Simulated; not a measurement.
**Sensitivity of the gradients in K2CO3 to the input**

Cell: a structure deposited in the COD, its atoms then relaxed with PBE in this cell.

Space group C2/c (No. 15); a = 5.6750, b = 9.9200, c = 7.0180 Å, β = 96.80°.

```csv
site,Wyckoff,site symmetry,x,y,z
K1,4e,2,0.5000,0.8346,0.7500
K3,4a,-1,0.0000,0.0000,0.0000
C,4e,2,0.5000,0.8329,0.2500
O7,4e,2,0.5000,0.7019,0.2500
O9,8f,1,0.6830,0.8982,0.2027
```

One atom of each set is listed; the run and its k-mesh use a cell of 12 atoms with edges of 5.71, 5.71, 7.02 Å.

Reference run. Computed with an electronic-structure code: DFT, PBE, plane waves and PAW, scalar-relativistic, 420 eV cutoff, Γ-centred 5×5×4 k-points, Fermi–Dirac smearing 0.02 eV.

Question: The input is changed as follows: `hamiltonian.dispersion`: not typed → d3bj; `kpoints.mp_grid.grid`: [5, 5, 4] → [2, 2, 1]; `scf.occupations.method`: fermi_dirac → cold; `scf.occupations.width`: 0.02 → 0.001. What happens to V_zz (10²¹ V/m²) and η?

Answer: 

```json
{"site": "K1", "V_zz reference": "3.57", "η reference": "0.08", "V_zz changed": "3.34", "η changed": "0.09"}
{"site": "K3", "V_zz reference": "1.45", "η reference": "0.56", "V_zz changed": "1.47", "η changed": "0.55"}
{"site": "C", "V_zz reference": "2.63", "η reference": "0.00", "V_zz changed": "2.60", "η changed": "0.00"}
{"site": "O7", "V_zz reference": "-11.88", "η reference": "0.96", "V_zz changed": "-11.93", "η changed": "0.96"}
{"site": "O9", "V_zz reference": "-11.83", "η reference": "0.97", "V_zz changed": "-11.89", "η changed": "0.96"}
```

The largest change of V_zz is on K1, from 3.57 to 3.34. In per cent, |V_zz| changes by -6 to +1 on K, -1 on C, 0 to +1 on O (all sites that start above 0.5). The dispersion term itself leaves the density as it is. In the changed run the k-mesh is coarser than the standard one, so its values aren't converged ones.

On the reference run: The database entry as given showed forces above 3 eV/Å or a pressure above 30 GPa, though relaxing it moves no atom far.

Of two timed runs behind this (inputs of 12 atoms), the shorter took 3.9 s of wall time and the longer 94 s, on one thread of Arm Neoverse V2. Launch command: `dft run input.yaml --threads 1 --pin off --max-ram 3072MiB --backend cpu --events-out ev --progress --plain --runs-dir out`. The hosts were shared, so the times are rough. The program was a development build.
